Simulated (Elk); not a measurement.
## Ta: the change of interstitial charge with volume per atom

All results are calculated (Elk 11.2.3 patched). All-electron APW+lo DFT of a crystal at fixed atoms; charges and moments inside the muffin-tin spheres and between them, moments signed along the start.

Cell of the first row (space group Im-3m, No. 229):
```
CELL_PARAMETERS angstrom
-1.61760 1.61760 1.61760
1.61760 -1.61760 1.61760
1.61760 1.61760 -1.61760
ATOMIC_POSITIONS crystal
Ta 0.00000 0.00000 0.00000
```

Settings of every row: method all-electron APW+lo; functional PBE; relativity scalar; k mesh 12x12x12; filling fermi-dirac; smearing width 0.0544 eV; radius times cutoff 8; density cutoff 16 1/bohr; wave l max 10; potential l max 7; inner l max 3; radial mesh scale 2; empty states per atom 8; radial step 4; loop limit 120; point nuclei yes; added local orbitals none.

Atom:
| element | start moment (sign of the seed field) | sphere radius (Å) |
| --- | --- | --- |
| Ta | 0 | 1.3177 |

Limits: no spin-orbit coupling on heavy atoms.

| row | volume per atom (Å³) | interstitial charge (electrons) |
| --- | --- | --- |
| 1 | 16.93 | 2.0203 |
| 2 | 17.11 | 2.0439 |
| 3 | 17.29 | 2.0670 |
| 4 | 17.65 | 2.1115 |
| 5 | 17.83 | 2.1329 |
| 6 | 18.01 | 2.1537 |
| 7 | 18.19 | 2.1742 |
| 8 | 18.371 | 2.1940 |
| 9 | 18.731 | 2.2323 |
| 10 | 18.911 | ? |
| 11 | 19.091 | 2.2683 |

Question: what interstitial charge should row 10 give?

Worked fit of interstitial charge. Take t = volume per atom − 18, in Å³. The shown rows have t = -1.07, -0.89, -0.71, -0.35, -0.17, 0.01, 0.19, 0.371, 0.731, 1.091. Least squares give interstitial charge = 2.15263 + 0.114897 × t − 0.008154 × t² electrons; a straight line predicts inner rows, each left out in turn, worse (root mean square 0.003 against 8.6e-05 electrons). The rows lie off it by -0.0001, 0.0000, 0.0001, 0.0001, 0.0000, -0.0001, 0.0000, -0.0001, 0.0000, 0.0000. The withheld row has t = 0.911, so the fit gives 2.15263 + 0.114897 × (0.911) − 0.008154 × (0.911)² = 2.2505 electrons.

The calculation gave 2.2505 electrons. The fit meets it to the printed digit.

Cost: 11 timed runs behind this took 16 to 52 s of wall time each (median 28 s), on one thread of Arm Neoverse N1 (where recorded). Launch command of the longest: `OMP_NUM_THREADS=1 elk`. Some hosts were shared with other jobs.
